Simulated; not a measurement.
# Field gradients of SiO₂ from run to run

Cell of run 1: a Materials Project structure (computed, not necessarily an observed phase).

Space group P3_221 (No. 154); a = 4.9166, c = 5.4316 Å, γ = 120.00°.

```csv
site,Wyckoff,site symmetry,x,y,z
Si,3a,.2.,0.0000,0.4688,0.3333
O,6c,1,0.1445,0.7314,0.5478
```

One atom of each set is listed.

Relaxed positions (PBE, cell held):

Si (0.0000, 0.4666, 0.3333)
O (0.1372, 0.7268, 0.5528)

All runs are DFT with the program (plane waves and PAW, scalar-relativistic unless spin–orbit coupling is named, Γ-centred meshes, Fermi–Dirac smearing where given) in this cell.

Run 1: PBE, atoms as given; 420 eV, 6×6×5 k-points, smearing 0.01 eV.
Run 2: r2SCAN, atoms as given; 500 eV, 6×6×5 k-points, smearing 0.01 eV.
Run 3: PBE, atoms relaxed; 420 eV, 6×6×5 k-points, smearing 0.01 eV.
Run 4: r2SCAN, at the relaxed atoms; 500 eV, 6×6×5 k-points, smearing 0.01 eV.
Run 5: r2SCAN, atoms relaxed; 500 eV, 6×6×5 k-points, smearing 0.01 eV.

```tsv
run	Si V_zz (η)	O V_zz (η)
1	0.80 (0.60)	9.25 (0.20)
2	0.77 (0.62)	9.10 (0.20)
3	0.70 (0.50)	9.39 (0.24)
4	?	?
5	0.77 (0.53)	9.10 (0.20)
```

V_zz in 10²¹ V/m².

(1) Estimate the row of run 4.

## Answers

(1) Si: 0.67 (0.51); O: 9.26 (0.24). It lies nearest to run 3, from whose tensors on these sites it differs by 0.13 at most (largest principal value of the difference, on O). Taken one at a time, the positions of the atoms (as given or relaxed) move the tensors on these sites by up to 0.29 (largest principal value of the change, on O), the functional (r2SCAN with its higher cutoff) by 0.15 (O).

In runs 1, 4 the atoms aren't at the calculated equilibrium (largest force 0.28, 0.29 eV/Å). The cell isn't the equilibrium one in run 1 (calculated pressure 6 GPa), and the entry's cell may itself be off.

Time and hardware: 5 timed runs behind this (inputs of 9 atoms) needed 16 to 84 s of wall time each (median 38 s), on one thread of Arm Neoverse V1. Launch command: `dft run input.yaml --threads 1 --pin off --max-ram 3072MiB --backend cpu --events-out ev --progress --plain --runs-dir out`. The hosts were shared, so the times are rough. The program was a development build.
